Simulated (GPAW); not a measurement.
Runs of GPAW 26.7.0 on SbAs. It takes space group R3m (No. 160, trigonal). The conventional cell has a = 4.065 Å, b = 4.065 Å, c = 11.150 Å, α = 90.00°, β = 90.00°, γ = 120.00°. Sb (site symmetry 3m) is surrounded by 3 As at 2.73 Å. As (site symmetry 3m) has 3 Sb at 2.73 Å as nearest neighbours. The cell is a database's computed one.

```tsv
task	level	potentials or basis	spin	cell	k mesh	band path	band points	optimizer	fmax	max steps	pressure (GPa)	largest force (eV/Å)
band structure	RPBE	the program's PAW data sets (release 1.2.1) made for this functional, pw	off	as given	8 × 8 × 8	GLB1,BZGX,QFP1Z,LP	60	-	-	-	2.5	(b)
relaxation of cell and atoms	LDA	the program's PAW data sets (release 1.2.1) made for this functional, pw	off	relaxed	8 × 8 × 8	-	-	LBFGS	0.02 eV/Å	60	0.0	-
band structure	vdW-DF2	GPAW PAW data sets (gpaw-data 1.2.1), pw	SOC, no magnetisation	as given	6 × 6 × 6	GLB1,BZGX,QFP1Z,LP	100	-	-	-	-	0.29
band structure	PBEsol	PAW data sets generated in the run's folder for this functional, pw	SOC, no magnetisation	as given	6 × 6 × 6	GLB1,BZGX,QFP1Z,LP	80	-	-	-	-2.0	0.05
band structure	LDA	the program's PAW data sets (release 1.2.1) made for this functional, pw	off	as given	8 × 8 × 8	GLB1,BZGX,QFP1Z,LP	100	-	-	-	(a)	0.01
```

Alike in all rows: cutoff (eV) 600; smearing fermi-dirac 0.05 eV.

Problem. Estimate the missing entries.

Solution. (a) -3.2; (b) 0.20.

Caveats: spin-orbit coupling was added after a scalar SCF, so levels and gaps hold it while energy, forces, pressure and moments don't (some runs); the real-space grid changes only in steps as the cell moves (some runs); the PAW data sets were made with another functional, which shifts forces and pressure a little (some runs).

Runs at the PBE level aren't shown here.

Wall times with 2 atoms in the input: vdW-DF2 band structure, 61 s; PBEsol band structure, 63 s; RPBE band structure, 65 s; LDA band structure, 85 s; LDA cell relaxation, 6.4 min. They ran on one thread of Arm Neoverse V1 or Arm Neoverse V2. The times give a sense of scale, and aren't a controlled comparison. The hosts were shared with other jobs, which can slow a run.
